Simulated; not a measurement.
## Defects on As sites of BAs

Host: BAs (zinc blende type, F-43m), a cell from the COD. Each run holds one defect in a supercell and relaxes the ions at the host's lattice; DFT with the program (plane waves and PAW, scalar-relativistic, PBE). Charged cells have a uniform background.

| defect | cell charge | atoms in the cell | neighbours in the host (Å) | after relaxing (Å) | change (%) | gap on the mesh (eV) |
| --- | --- | --- | --- | --- | --- | --- |
| N for As | 0 | 54 | 4 B at 2.07 | 1.74 | -15.9 | 0.9 |
| Se for As | 0 | 54 | 4 B at 2.07 | 2.12 | +2.3 | none |
| Se for As | +1 | 54 | 4 B at 2.07 | ? | ? | ? |
| Sn for As | -1 | 54 | 4 B at 2.07 | 2.19 | +5.7 | 1.0 |

Task: Estimate the withheld values for Se for As (+1).

Result: after relaxing (Å): 2.11; change (%): +2.0; gap on the mesh (eV): 1.0. The neighbours move outwards for Se for As (0), Se for As (+1) and Sn for As (-1). They move inwards for N for As. The widest shell is that of Sn for As (-1) (+5.7 %), the tightest that of N for As (-15.9 %).

The perfect cells hold 54 atoms, so the defects feel their images. No gap above 0.1 eV remains in the cell of Se for As (0), so the state there may be spread over the cell or only partly filled; the count of electrons, a small gap of the host in PBE or the small cell can cause that. The atoms started on their sites, so minima off the site may be missed. Runs in which the defect rebuilt its surroundings (a neighbour moved by more than 0.75 Å, or the shell split) are left out, so the table shows the tamer cases.

Run times: 4 timed runs behind this (inputs of 54 atoms) needed 50 s to 5.2 min of wall time each, on 1 to 4 threads of various Arm Neoverse and Intel Xeon processors. Launch command of the longest: `dft run input.yaml --threads 1 --pin off --max-ram 3072MiB --backend cpu --events-out ev --progress --plain --runs-dir out`. The machines were shared, and the program was a development build.
